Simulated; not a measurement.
# HfO2 (P4_2/nmc): settings compared, part 2 of 2

Earlier steps stand in the parts before.

**3. Band structure, r2SCAN**

Input file input.yaml:

```yaml
crystal:
  lattice:
    - [3.55801933, 0.0, 0.0]
    - [0.0, 3.55801933, 0.0]
    - [0.0, 0.0, 5.17186121]
  atoms:
    - { symbol: Hf, position: [0.0, 0.0, 0.0] }
    - { symbol: Hf, position: [0.5, 0.5, 0.5] }
    - { symbol: O, position: [0.0, 0.5, 0.19720788] }
    - { symbol: O, position: [0.5, 0.0, 0.30279212] }
    - { symbol: O, position: [0.5, 0.0, 0.80279212] }
    - { symbol: O, position: [0.0, 0.5, 0.69720788] }
hamiltonian:
  xc: r2scan
  pseudopotentials: { kind: paw }
kpoints:
  mp_grid: { grid: [8, 8, 5] }
  band_path:
    path:
      - [[0.0, 0.0, 0.0], [0.0, 0.5, 0.0], [0.5, 0.5, 0.0], [0.0, 0.0, 0.0], [0.0, 0.0, 0.5], [0.0, 0.5, 0.5], [0.5, 0.5, 0.5], [0.0, 0.0, 0.5]]
      - [[0.0, 0.5, 0.0], [0.0, 0.5, 0.5]]
      - [[0.5, 0.5, 0.0], [0.5, 0.5, 0.5]]
    npoints: 14
scf:
  occupations: { method: fermi_dirac, width: 0.05 }
  n_extra_bands: 15
output:
  forces: true
  stress: true
  eigenvalues: true
  fatbands: false
```

Potentials or basis: built-in PAW.

Launch:

```bash
> dft run input.yaml --threads 2 --pin off --max-ram 5632MiB --backend cpu --events-out ev --progress --plain --runs-dir out
```

Log:

```text
Warning: RAYON_NUM_THREADS=2 ignored (pool sized by the plan → 2); use --threads N
scf.n_extra_bands = 15 over 38 filled bands (N_el = 76.0): the run solves 53 bands
Engine: dft, x86_64-unknown-linux-gnu
Pseudopotentials: kind: paw
Pseudopotential: Hf, paw, valence charge 26, recommended cutoff 500 eV (meta_gga), Hf.paw
Pseudopotential: O, paw, valence charge 6, recommended cutoff 500 eV (meta_gga), O.paw
Functional definition: r2SCAN
  parameter k0 = 0.174
  parameter k1 = 0.065
  parameter a1 = 4.9479
  exchange = r2scan_x(k0 = k0, k1 = k1, a1 = a1)
  correlation = r2scan_c
Crystal: 6 atoms, lattice volume = 65.473 Å³
Basis set: ecut = 500 eV, 1699 PW (Γ), exchange–correlation on 108×108×160 points (64 copies of the dense FFT grid, shifted against one another)
Bands: 53, of which v1, the nominal top of the filled ones, is band 38 counted from 1 (37 counted from 0)
Symmetry: 16 space group operations
Space group: P42/nmc (ITA 137), of the structure as read, at distance tolerance 4.0e-5 Å
k-points: 45 of 320
Non-local potential: Hf, projectors of the file, l = 0: 3, l = 1: 2, l = 2: 2, l = 3: 3
Non-local potential: O, projectors of the file, l = 0: 2, l = 1: 2, l = 2: 1
PAW form: soft (Blöchl's): semilocal exchange-correlation on the pseudo side does not see the compensation charge
PAW frozen core: Hf, regenerated for the run's functional (the file was generated under x = pbe(κ = 0.804, μ = 0.2195149727645171), c = pbe(β = 0.06672455060314922))
PAW frozen core: O, regenerated for the run's functional (the file was generated under x = pbe(κ = 0.804, μ = 0.2195149727645171), c = pbe(β = 0.06672455060314922))
PAW one-centre angular grid: Hf, 974 points (default); XC on 160 Gauss nodes
[... 17 lines left out ...]
Harris-Foulkes:  -33752.567263 eV  (|F-HF|=3.06e-10)
Internal energy: -33752.567263 eV  (E = F + TS)
E sigma→0 (E₀):  -33752.567263 eV
Fermi energy:    17.534315 eV
--- Per-component energies (eV) ---
  E_band       = 43.307715
  E_kinetic    = 1553.253683
  E_local      = -11587.650443  (includes V_loc(G=0)·N_el)
  E_nonlocal   = -2304.173876
  E_hartree    = 5320.143953
  E_xc         = -862.980707
  E_vxc        = -1011.951155  (∫ρ·V_xc dr)
  E_paw        = -14543.910273  (= ΣΔE_a)
  E_vpaw       = 2698.231858  (= ΣTr[D̂ρ^β])
  E_aug_tail   = 0.004116  (compensation charges beyond the density's cutoff)
  E_vtau       = 55.307576  (kinetic-family band-sum trace: ∫τ·v_τ [+ j·A + Jᵃ·Aᵃ] dr)
  E_ewald      = -11327.768996
  E_core_change = 0.515280  (= ΣΔE_core)
  E_smearing   = -0.000000  (= −TS)
  E_closure    = 0.000000  (closes the sum)
  Σ components = -33752.567263   (vs F -33752.567263, Δ=0.00e0)
--- Forces (eV/Å), atoms counted from 1 ---
  atom   1  Hf     0.00000000     0.00000000    -0.00000000
  atom   2  Hf     0.00000000     0.00000000     0.00000000
  atom   3  O      0.00000000     0.00000000     0.06336706
  atom   4  O      0.00000000     0.00000000    -0.06336706
  atom   5  O      0.00000000     0.00000000    -0.06336706
  atom   6  O      0.00000000     0.00000000     0.06336706
  max |Σ_I F_I| component: 1.39e-17 eV/Å
--- Stress (GPa, compression-positive) ---
        4.323407       0.000000       0.000000
        0.000000       4.323407       0.000000
        0.000000       0.000000       3.716666
  P = ⅓ Tr σ = 4.1212 GPa (41.212 kbar)
--- Band table (eV; the first three rows and the last of 45) ---
  k-point 0: bands = ["-46.8958", "-46.8779", "-15.3158", "-14.9053", "-14.9053", "-14.8532", "-14.7921", "-14.7921", "-4.2654", "-2.6732", "-2.3123", "-1.8396", "4.7514", "4.7514", "4.7571", "4.7661", "4.7661", "4.7785", "4.7883", "4.7958", "4.7958", "4.8138", "4.8157", "4.8157", "4.8218", "4.9702", "9.4266", "9.9615", "10.1670", "10.1670", "12.1127", "12.1127", "13.4818", "13.4818", "14.1599", "14.6794", "14.7424", "14.7424", "20.1280", "20.1509", "21.3883", "21.5940", "22.0491", "23.0601", "24.5514", "24.5514", "26.4136", "26.4136", "26.9172", "29.5292", "29.5393", "30.5321", "31.3383"]
  k-point 1: bands = ["-46.8941", "-46.8796", "-15.2752", "-14.9015", "-14.8946", "-14.8946", "-14.8030", "-14.8030", "-4.0999", "-2.5966", "-2.5382", "-1.9112", "4.7530", "4.7530", "4.7567", "4.7677", "4.7677", "4.7907", "4.7931", "4.7942", "4.7942", "4.8076", "4.8113", "4.8136", "4.8136", "4.9435", "9.7895", "10.2738", "10.2738", "10.3543", "11.7534", "11.7534", "13.5360", "13.7681", "13.7681", "14.0935", "14.7674", "14.7674", "20.2674", "20.3427", "21.3868", "21.4286", "22.5393", "23.6610", "24.6130", "24.6130", "26.1112", "26.1112", "26.6898", "27.0262", "30.1844", "31.4453", "31.6692"]
  k-point 2: bands = ["-46.8896", "-46.8841", "-15.1658", "-15.0233", "-14.8666", "-14.8666", "-14.8312", "-14.8312", "-3.6538", "-3.0656", "-2.3898", "-2.1240", "4.7563", "4.7563", "4.7635", "4.7697", "4.7697", "4.7818", "4.7924", "4.7924", "4.7970", "4.8049", "4.8094", "4.8094", "4.8304", "4.8856", "10.5715", "10.5715", "10.7875", "11.1749", "11.1749", "11.3969", "12.1747", "12.7858", "14.1050", "14.1050", "14.8075", "14.8075", "20.5895", "20.8579", "21.0293", "21.2951", "23.5712", "24.8295", "24.8295", "24.8870", "25.0186", "25.5343", "25.5343", "26.0034", "30.0889", "30.7202", "32.3776"]
  k-point 44: bands = ["-46.8749", "-46.8749", "-15.2168", "-15.2168", "-15.1143", "-15.1143", "-14.9564", "-14.9564", "-2.3488", "-2.3488", "-2.2247", "-2.2247", "4.7314", "4.7314", "4.7582", "4.7582", "4.7689", "4.7689", "4.7705", "4.7705", "4.7736", "4.7736", "4.8162", "4.8162", "4.8303", "4.8303", "9.8785", "9.8785", "10.7311", "10.7311", "12.5789", "12.5789", "13.2141", "13.2141", "13.3860", "13.3860", "14.7840", "14.7840", "21.3486", "21.3486", "21.6809", "21.6809", "22.8107", "22.8107", "22.9303", "22.9303", "24.7616", "24.7616", "29.3416", "29.3416", "30.8835", "30.8835", "31.7172"]
```

bands.tsv:

```text
# k_distance	band_0	band_1	band_2	band_3	band_4	band_5	band_6	band_7	band_8	band_9	band_10	band_11	band_12	band_13	band_14	band_15	band_16	band_17	band_18	band_19	band_20	band_21	band_22	band_23	band_24	band_25	band_26	band_27	band_28	band_29	band_30	band_31	band_32	band_33	band_34	band_35	band_36	band_37	band_38	band_39	band_40	band_41	band_42	band_43	band_44	band_45	band_46	band_47	band_48	band_49	band_50	band_51	band_52
[... 149 lines left out ...]
7.851554	-64.409187	-64.409187	-32.700198	-32.700198	-32.700198	-32.700198	-32.490865	-32.490865	-19.820432	-19.820432	-19.820432	-19.820432	-12.803153	-12.803153	-12.775651	-12.775651	-12.764804	-12.764804	-12.764804	-12.764804	-12.761406	-12.761406	-12.710867	-12.710867	-12.710867	-12.710867	-7.290324	-7.290324	-7.199701	-7.199701	-4.646595	-4.646595	-4.646595	-4.646595	-4.162729	-4.162729	-2.725047	-2.725047	3.831226	3.831226	4.163864	4.163864	5.328976	5.328976	5.328976	5.328976	7.243867	7.243867	11.728333	11.728333	13.323523	13.323523	14.908492
```

Wall time 29 s (2 threads of AMD EPYC 7R43 (Zen 3), shared host); peak memory 0.66 GiB.

What came out:

```
Free energy             : -33752.5673 eV
Pressure                : 4.1 GPa
Largest force           : 0.063 eV/Å
Band gap on the k mesh  : 5.32 eV, indirect (least direct gap 5.39 eV)
Band gap along the path : 5.31 eV, indirect (least direct gap 5.39 eV)
```

Forces in eV/Å, atoms in the order of the input:
```
Hf   0.000  0.000  0.000
Hf   0.000  0.000  0.000
O    0.000  0.000  0.063
O    0.000  0.000 -0.063
O    0.000  0.000 -0.063
O    0.000  0.000  0.063
```

Stress tensor (GPa, compression positive):
```
4.32 0.00 0.00
0.00 4.32 0.00
0.00 0.00 3.72
```

Levels at the corners of the path, in eV from the valence-band top:
```
point  band 36  band 37  band 38  band 39  band 40  band 41
    Γ    -0.13    -0.07    -0.07     5.31     5.34     6.57
    X    -1.44    -0.15    -0.15     5.69     5.69     6.74
    M    -0.79    -0.47    -0.47     6.35     6.35     6.73
    Γ    -0.13    -0.07    -0.07     5.31     5.34     6.57
    Z    -0.66     0.00     0.00     5.99     5.99     6.30
    R    -1.41    -0.96    -0.96     5.84     5.84     6.22
    A    -1.44     0.00     0.00     6.55     6.55     6.88
    Z    -0.66     0.00     0.00     5.99     5.99     6.30
    X    -1.44    -0.15    -0.15     5.69     5.69     6.74
    R    -1.41    -0.96    -0.96     5.84     5.84     6.22
    M    -0.79    -0.47    -0.47     6.35     6.35     6.73
    A    -1.44     0.00     0.00     6.55     6.55     6.88
```

Caveat: spin-orbit coupling is left out, which moves the levels of the heavy elements; the PAW data sets come from PBE, with cores solved anew for the run's functional, which leaves a small shift of forces and pressure.

**4. Band structure, PBE**

input.yaml: that of step 3 with these lines changed.

```diff
@@ -13,3 +13,3 @@
 hamiltonian:
-  xc: r2scan
+  xc: pbe
   pseudopotentials: { kind: paw }
```

Launch:

```bash
> dft run input.yaml --threads 2 --pin off --max-ram 5632MiB --backend cpu --events-out ev --progress --plain --runs-dir out
```

It took 12 s on 2 threads of AMD EPYC 7R43 (Zen 3), shared host; peak memory 0.5 GiB.

Results (log left out):

```yaml
Free_energy: -33722.9587 eV
Pressure: 10.0 GPa
Largest_force: 0.140 eV/Å
Band_gap_on_the_k_mesh: 4.78 eV, indirect (least direct gap 4.84 eV)
Band_gap_along_the_path: 4.77 eV, indirect (least direct gap 4.84 eV)
```

Forces on the atoms (eV/Å):
```
Hf   0.000  0.000  0.000
Hf   0.000  0.000  0.000
O    0.000  0.000  0.140
O    0.000  0.000 -0.140
O    0.000  0.000 -0.140
O    0.000  0.000  0.140
```

Stress tensor (GPa, compression positive):
```
10.31  0.00  0.00
 0.00 10.31  0.00
 0.00  0.00  9.39
```

Levels at the corners of the path, in eV from the valence-band top:
```tsv
point	band 35	band 36	band 37	band 38	band 39	band 40	band 41	band 42
Γ	-0.68	-0.12	-0.07	-0.07	4.77	4.79	6.02	6.24
X	-1.40	-1.40	-0.14	-0.14	5.18	5.18	6.21	6.21
M	-0.80	-0.80	-0.50	-0.50	5.81	5.81	6.20	6.20
Γ	-0.68	-0.12	-0.07	-0.07	4.77	4.79	6.02	6.24
Z	-0.63	-0.63	0.00	0.00	5.44	5.44	5.75	5.75
R	-1.37	-1.37	-0.94	-0.94	5.32	5.32	5.68	5.68
A	-1.43	-1.43	-0.01	-0.01	6.03	6.03	6.35	6.35
Z	-0.63	-0.63	0.00	0.00	5.44	5.44	5.75	5.75
X	-1.40	-1.40	-0.14	-0.14	5.18	5.18	6.21	6.21
R	-1.37	-1.37	-0.94	-0.94	5.32	5.32	5.68	5.68
M	-0.80	-0.80	-0.50	-0.50	5.81	5.81	6.20	6.20
A	-1.43	-1.43	-0.01	-0.01	6.03	6.03	6.35	6.35
```

Caveat: the pressure holds a Pulay correction of +0.8 GPa for the finite cutoff; spin-orbit coupling is left out, which moves the levels of the heavy elements. As with any semilocal functional, this PBE gap is likely too small.

**5. The runs side by side**

```csv
level,cutoff (eV),gap on the mesh (eV),pressure (GPa),largest force (eV/Å)
LDA,420,4.56,-4.8,0.02
r2SCAN,500,5.32,4.1,0.06
PBE,420,4.78,10.0,0.14
```

Alike in all rows: task band structure; potentials or basis built-in PAW; no spin polarisation; cell as given; k mesh 8 × 8 × 5; smearing fermi-dirac 0.05 eV.

On the cell as given the gap runs from 4.56 eV (LDA) to 5.31 eV (r2SCAN). The pressure there spans -4.8 GPa (LDA) to 10.0 GPa (PBE); a positive pressure means that this level wants a larger cell, a negative one a smaller.

Caveats: spin-orbit coupling is left out, which moves the levels of the heavy elements; the PAW data sets come from PBE, with cores solved anew for the run's functional, which leaves a small shift of forces and pressure (some runs).

Total energies depend on the potentials used, so only differences within one code and one set of settings carry meaning.
